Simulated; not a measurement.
# Pt (P6_3/mmc): further runs

One crystal, Pt, is run at these levels: PBEsol; tasks: band structure, phonons, elastic constants.

Program: an electronic-structure code. These are calculated values, not measurements. Logs are shortened: lines on timing, memory, paths and dates and some standing lists are left out, and cuts for length are marked.

## (1) The structure

The structure is hexagonal, space group P6_3/mmc (No. 194). The conventional cell has a = 2.761 Å, b = 2.761 Å, c = 4.792 Å, α = 90.00°, β = 90.00°, γ = 120.00°. Pt (site symmetry -6m2) has 12 Pt at 2.76 to 2.88 Å as nearest neighbours.

This isn't the form of Pt at room conditions, which is fcc.

## (2) Band structure, PBEsol, spin-orbit coupling, no magnetisation

File input.yaml:

```yaml
crystal:
  lattice:
    - [2.7606656158, 0.0, 0.0]
    - [-1.3803328079, 2.3908065546, 0.0]
    - [0.0, 0.0, 4.792134]
  atoms:
    - { symbol: Pt, position: [0.3333333333, 0.6666666667, 0.25] }
    - { symbol: Pt, position: [0.6666666667, 0.3333333333, 0.75] }
hamiltonian:
  xc: pbesol
  pseudopotentials: { kind: paw_fr }
magnetization:
  noncollinear: true
  spin_orbit: true
kpoints:
  mp_grid: { grid: [11, 11, 6] }
  band_path:
    path:
      - [[0.0, 0.0, 0.0], [0.5, 0.0, 0.0], [0.3333333333, 0.3333333333, 0.0], [0.0, 0.0, 0.0], [0.0, 0.0, 0.5], [0.5, 0.0, 0.5], [0.3333333333, 0.3333333333, 0.5], [0.0, 0.0, 0.5]]
      - [[0.5, 0.0, 0.5], [0.5, 0.0, 0.0]]
      - [[0.3333333333, 0.3333333333, 0.0], [0.3333333333, 0.3333333333, 0.5]]
    npoints: 14
scf:
  occupations: { method: fermi_dirac, width: 0.05 }
  n_extra_bands: 6
output:
  forces: true
  stress: true
  eigenvalues: true
  fatbands: false
```

Potentials or basis: built-in PAW.

Command:

```
dft run input.yaml --threads 2 --pin off --max-ram 5632MiB --backend cpu --events-out ev --progress --plain --runs-dir out
```

What it wrote:

```text
Warning: RAYON_NUM_THREADS=2 ignored (pool sized by the plan → 2); use --threads N
scf.n_extra_bands = 6 over 36 filled bands (N_el = 36.0): the run solves 42 bands
Engine: dft, aarch64-unknown-linux-gnu
Pseudopotentials: kind: paw_fr
Pseudopotential: Pt, paw_fr, valence charge 18, recommended cutoff 420 eV (normal), Pt.paw#standard-fr
Functional definition: PBEsol
  exchange = pbesol_x
  correlation = pbesol_c
non-collinear run that drives no moment, with spin-orbit: no starting moment large enough to seed its density (crystal.atoms[].spin), no starting occupations that ask for one, no magnetisation constraint and no magnetic field, so the semilocal B_xc is pinned to zero
Crystal: 2 atoms, lattice volume = 31.629 Å³
Basis set: ecut = 420 eV, 623 PW (Γ), exchange–correlation on 40×40×72 points (8 copies of the dense FFT grid, shifted against one another)
Bands: 42, of which v1, the nominal top of the filled ones, is band 36 counted from 1 (35 counted from 0)
Symmetry: 24 space group operations + 24 with time reversal
Magnetic group: BNS 194.264 (UNI 1494), of the structure as read, at distance tolerance 3.2e-5 Å
k-points: 64 of 726
Projection manifold: j_resolved (fully-relativistic pseudo-atomic orbitals)
Non-local potential: Pt, projectors of the file, l = 0: 3, l = 1: 4, l = 2: 4, l = 3: 2
PAW form: soft (Blöchl's): semilocal exchange-correlation on the pseudo side does not see the compensation charge
PAW frozen core: Pt, regenerated for the run's functional, and the local potential with it (the file was generated under x = pbe(κ = 0.804, μ = 0.2195149727645171), c = pbe(β = 0.06672455060314922))
PAW one-centre angular grid: Pt, 590 points (default); XC on 64 Gauss nodes
Initial density: superposition of atomic densities (chi_scale 0.1, normalization cell)
Initial wavefunctions: pseudopotential atomic-orbital guess
Functional: x = pbesol(κ = 0.804, μ = 0.12345679012345678), c = pbesol(β = 0.046)
SCF iter   1: F=—  HF=-24836.280242 eV  |F-HF|=—  |Δ(HF+E_count)|=         —  Δρ=9.18e-2  dr2=2.61e0  dr2_m=0.00e0 (ungated)  ethr=3.10e-3  |M|=0.00e0 ∫|m|=0.00e0 μB  |m|>n=0.0e0 m-floor=0.0e0 τ_xc=0.0e0  β_m=0.30  ⟨swp⟩=6.9  Hψ=5763  notcnv=0
preconditioner: auto → Kerker (q_TF=auto, 2.788 Å⁻¹)  [metal: Δε(μ)=0.020 eV  Ē_g=7.339 eV  σ=0.050 eV  W_gap=0.10  n_scr=10 (ndim 8)  ℏωp=29.5 eV  f_vac=0.000  D(μ)=3.70/eV (n_scr^D=42)]
spin=Noncollinear: Kerker preconditioning applied to the charge; magnetization (m_x, m_y, m_z) channels mix plain (no charge-response kernel on spin).
SCF iter   2: F=—  HF=-24835.789112 eV  |F-HF|=—  |Δ(HF+E_count)|=   4.91e-1  Δρ=6.22e-2  dr2=1.18e0  dr2_m=0.00e0 (ungated)  ethr=3.10e-3  |M|=0.00e0 ∫|m|=0.00e0 μB  |m|>n=0.0e0 m-floor=0.0e0 τ_xc=0.0e0  β_m=0.59  ⟨swp⟩=2.0  Hψ=1722  notcnv=0  defer=36
SCF iter   3: F=—  HF=-24835.413142 eV  |F-HF|=—  |Δ(HF+E_count)|=   3.76e-1  Δρ=1.06e-2  dr2=1.46e-2  dr2_m=0.00e0 (ungated)  ethr=3.10e-3  |M|=0.00e0 ∫|m|=0.00e0 μB  |m|>n=0.0e0 m-floor=0.0e0 τ_xc=0.0e0  β_m=0.80  ⟨swp⟩=2.0  Hψ=2111  notcnv=0  defer=36
SCF iter   4: F=—  HF=-24835.416889 eV  |F-HF|=—  |Δ(HF+E_count)|=   3.75e-3  Δρ=3.70e-3  dr2=4.80e-3  dr2_m=0.00e0 (ungated)  ethr=4.05e-5  |M|=0.00e0 ∫|m|=0.00e0 μB  |m|>n=0.0e0 m-floor=0.0e0 τ_xc=0.0e0  β_m=0.85  ⟨swp⟩=2.0  Hψ=2797  notcnv=0  defer=38
SCF iter   5: F=—  HF=-24835.415470 eV  |F-HF|=—  |Δ(HF+E_count)|=   1.42e-3  Δρ=5.25e-4  dr2=9.47e-5  dr2_m=0.00e0 (ungated)  ethr=1.33e-5  |M|=0.00e0 ∫|m|=0.00e0 μB  |m|>n=0.0e0 m-floor=0.0e0 τ_xc=0.0e0  β_m=0.92  ⟨swp⟩=2.0  Hψ=1905  notcnv=0  defer=38
SCF iter   6: F=—  HF=-24835.415454 eV  |F-HF|=—  |Δ(HF+E_count)|=   1.59e-5  Δρ=9.16e-5  dr2=2.61e-6  dr2_m=0.00e0 (ungated)  ethr=2.63e-7  |M|=0.00e0 ∫|m|=0.00e0 μB  |m|>n=0.0e0 m-floor=0.0e0 τ_xc=0.0e0  β_m=0.96  ⟨swp⟩=2.0  Hψ=1868  notcnv=0  defer=38
SCF iter   7: F=-24835.415454 eV  HF=-24835.415454 eV  |F-HF|=1.83e-8  |Δ(HF+E_count)|=   1.46e-7  Δρ=1.77e-5  dr2=7.29e-8  dr2_m=0.00e0 (ungated)  ethr=2.78e-10  |M|=0.00e0 ∫|m|=0.00e0 μB  |m|>n=0.0e0 m-floor=0.0e0 τ_xc=0.0e0  ⟨swp⟩=4.9  Hψ=5589  notcnv=0
SCF 1 converged in 7 iterations: F = -24835.415454 eV  dr2 = 7.29e-8
NSCF: frozen V_eff on 129 k-points
SCF converged after 7 iterations
Magnetization: |M| = 0.0000 μB,  M = (+0.0000, +0.0000, +0.0000) μB
Absolute magnetization: 0.0000 μB (∫|m|)
  site 0: m = (+0.0000, +0.0000, +0.0000) μB, |m| = 0.0000 μB  (R = 1.14 Å)
  site 1: m = (+0.0000, +0.0000, +0.0000) μB, |m| = 0.0000 μB  (R = 1.14 Å)
Free energy (F): -24835.415454 eV
Harris-Foulkes:  -24835.415454 eV  (|F-HF|=1.83e-8)
Internal energy: -24835.383277 eV  (E = F + TS)
E sigma→0 (E₀):  -24835.399365 eV
Entropy (-TS):   -0.032178 eV (-16.089 meV/atom)
Fermi energy:    21.902498 eV
--- Per-component energies (eV) ---
  E_band       = -317.990821
  E_kinetic    = 1271.975959
  E_local      = -3046.158320  (includes V_loc(G=0)·N_el)
  E_nonlocal   = 382.574103
  E_hartree    = 1124.381872
  E_xc         = -519.614037
  E_vxc        = -603.505880  (∫ρ·V_xc dr)
  E_paw        = -18683.736897  (= ΣΔE_a)
  E_vpaw       = -571.633980  (= ΣTr[D̂ρ^β])
  E_aug_tail   = 0.000317  (compensation charges beyond the density's cutoff)
  E_ewald      = -5365.390779
  E_core_change = 0.584505  (= ΣΔE_core)
  E_smearing   = -0.032178  (= −TS)
  E_closure    = -0.000000  (closes the sum)
  Σ components = -24835.415454   (vs F -24835.415454, Δ=0.00e0)
--- Forces (eV/Å), atoms counted from 1 ---
  atom   1  Pt     0.00000000    -0.00000000     0.00000000
  atom   2  Pt     0.00000000     0.00000000    -0.00000000
  max |Σ_I F_I| component: 0.00e0 eV/Å
--- Stress (GPa, compression-positive) ---
       -9.727270       0.000000      -0.000000
        0.000000      -9.727270      -0.000000
       -0.000000      -0.000000     -11.149886
  P = ⅓ Tr σ = -10.2015 GPa (-102.015 kbar)
--- Band table (eV; the first three rows and the last of 64) ---
  k-point 0: bands = ["-76.3774", "-76.3774", "-76.3582", "-76.3582", "-41.6868", "-41.6868", "-41.6209", "-41.6209", "-26.7309", "-26.7309", "-26.5226", "-26.5226", "-26.4710", "-26.4710", "-26.4227", "-26.4227", "12.0295", "12.0295", "14.6566", "14.6566", "17.6106", "17.6106", "17.7427", "17.7427", "18.0258", "18.0258", "18.8934", "18.8934", "19.2807", "19.2807", "19.9009", "19.9009", "20.4350", "20.4350", "20.8722", "20.8722", "21.1904", "21.1904", "21.9967", "21.9967", "26.5219", "26.5219"]
  k-point 1: bands = ["-76.3761", "-76.3761", "-76.3595", "-76.3595", "-41.6824", "-41.6824", "-41.6253", "-41.6253", "-26.7107", "-26.7107", "-26.5191", "-26.5191", "-26.4745", "-26.4745", "-26.4439", "-26.4439", "12.2635", "12.2635", "14.6179", "14.6179", "17.5628", "17.5628", "17.7292", "17.7292", "17.9849", "17.9849", "18.8412", "18.8412", "19.1763", "19.1763", "19.8716", "19.8716", "20.0811", "20.0811", "20.5746", "20.5746", "21.2750", "21.2750", "21.9311", "21.9311", "27.8641", "27.8641"]
  k-point 2: bands = ["-76.3726", "-76.3726", "-76.3630", "-76.3630", "-41.6703", "-41.6703", "-41.6374", "-41.6374", "-26.6553", "-26.6553", "-26.5097", "-26.5097", "-26.5013", "-26.5013", "-26.4840", "-26.4840", "12.9101", "12.9101", "14.3869", "14.3869", "17.4923", "17.4923", "17.7256", "17.7256", "17.8832", "17.8832", "18.3994", "18.3994", "18.7927", "18.7927", "19.0389", "19.0389", "20.4779", "20.4779", "20.9305", "20.9305", "21.1739", "21.1739", "21.7186", "21.7186", "30.6022", "30.6022"]
  k-point 63: bands = ["-76.3411", "-76.3411", "-76.3411", "-76.3411", "-41.7351", "-41.7351", "-41.7348", "-41.7348", "-26.8785", "-26.8785", "-26.8427", "-26.8427", "-26.6378", "-26.6378", "-26.6026", "-26.6026", "16.3552", "16.3552", "16.4911", "16.4911", "17.1679", "17.1679", "17.2062", "17.2062", "17.9814", "17.9814", "18.2316", "18.2316", "19.2503", "19.2503", "19.9012", "19.9012", "21.6131", "21.6131", "21.7931", "21.7931", "27.4624", "27.4624", "27.4635", "27.4635", "28.4520", "28.4520"]
```

Run time: 17 s. Hardware: 2 threads of Arm Neoverse V2, shared host; peak memory 0.45 GiB.

Results:

* Free energy: -24835.4155 eV
* Pressure: -10.2 GPa
* Band gap on the k mesh: none (metal or under the smearing width)

Levels at the corners of the path, in eV from the Fermi level:
| point | band 32 | band 33 | band 34 | band 35 | band 36 | band 37 | band 38 | band 39 | band 40 | band 41 |
| --- | --- | --- | --- | --- | --- | --- | --- | --- | --- | --- |
| Γ | -2.00 | -1.47 | -1.47 | -1.03 | -1.03 | -0.71 | -0.71 | 0.09 | 0.09 | 4.62 |
| M | -0.24 | 0.24 | 0.24 | 0.52 | 0.52 | 2.20 | 2.20 | 3.59 | 3.59 | 6.74 |
| K | -1.11 | -0.72 | -0.72 | -0.55 | -0.55 | 4.27 | 4.27 | 4.28 | 4.28 | 5.65 |
| Γ | -2.00 | -1.47 | -1.47 | -1.03 | -1.03 | -0.71 | -0.71 | 0.09 | 0.09 | 4.62 |
| A | -3.05 | -1.01 | -1.01 | -1.01 | -1.01 | -0.54 | -0.54 | -0.54 | -0.54 | 11.61 |
| L | -0.96 | 0.36 | 0.36 | 0.36 | 0.36 | 1.50 | 1.50 | 1.50 | 1.50 | 6.35 |
| H | -2.07 | -0.33 | -0.33 | -0.13 | -0.13 | 6.18 | 6.18 | 6.34 | 6.34 | 6.43 |
| A | -3.05 | -1.01 | -1.01 | -1.01 | -1.01 | -0.54 | -0.54 | -0.54 | -0.54 | 11.61 |
| L | -0.96 | 0.36 | 0.36 | 0.36 | 0.36 | 1.50 | 1.50 | 1.50 | 1.50 | 6.35 |
| M | -0.24 | 0.24 | 0.24 | 0.52 | 0.52 | 2.20 | 2.20 | 3.59 | 3.59 | 6.74 |
| K | -1.11 | -0.72 | -0.72 | -0.55 | -0.55 | 4.27 | 4.27 | 4.28 | 4.28 | 5.65 |
| H | -2.07 | -0.33 | -0.33 | -0.13 | -0.13 | 6.18 | 6.18 | 6.34 | 6.34 | 6.43 |

Caveat: the PAW data sets come from PBE, with cores solved anew for the run's functional, which leaves a small shift of forces and pressure.

(Part 1 of 2 ends here.)
